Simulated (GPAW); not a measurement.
# BaO2: single point with PBEsol

The system is BaO2.

```xyz
3
Lattice="-1.9008 1.9008 3.3893 1.9008 -1.9008 3.3893 1.9008 1.9008 -3.3893" Properties=species:S:1:pos:R:3 pbc="T T T"
Ba    0.0000    0.0000    0.0000
O     0.0000    0.0000    4.1302
O     0.0000    0.0000    2.6484
```

```yaml
Program: GPAW 26.7.0
Task: single point
Functional: PBEsol
Potentials_or_basis: PAW data sets generated in the run's folder for this functional
Cutoff: 600 eV
Basis: pw
k_mesh: 8 × 8 × 8
Occupations: fermi-dirac, width 0.05 eV
Spin: no spin polarisation
Maxiter: 120
Convergence: default
```

* Pressure: -4.1 GPa
* Largest force: 0.163 eV/Å
* Band gap on the k mesh: 2.03 eV, direct

Forces in eV/Å, atoms in the order of the input:
```
Ba   0.000  0.000  0.000
O    0.000  0.000 -0.163
O    0.000  0.000  0.163
```

Stress tensor (GPa, compression positive):
```
-4.36  0.00  0.00
 0.00 -4.36  0.00
 0.00  0.00 -3.58
```

Levels at points of the mesh, in eV from the valence-band top:
```tsv
k point	band 7	band 8	band 9	band 10	band 11	band 12	band 13	band 14	band 15	band 16
(0.00, 0.00, 0.00)	-6.39	-3.53	-3.53	-1.20	-1.20	3.21	4.50	5.15	7.21	7.23
(0.50, 0.00, 0.50)	-4.97	-4.81	-4.66	-0.47	-0.35	3.07	4.91	5.95	7.16	8.99
(0.50, 0.50, 0.00)	-5.78	-3.22	-3.16	-2.35	-0.24	4.87	6.32	6.52	7.95	8.99
(0.50, 0.50, 0.50)	-5.39	-3.51	-3.51	0.00	0.00	2.03	4.36	5.84	7.96	8.66
```

Run time: 26 s on 1 thread of Intel(R) Xeon(R) Platinum 8488C (Sapphire Rapids), with other jobs on the host, peak memory 0.2 GiB.

Caveat: the cutoff is short for stress and forces, so pressures can be off by a GPa or more; spin-orbit coupling is left out, which moves the levels of the heavy elements. PBEsol gaps usually lie below the measured ones, often by a third to a half.
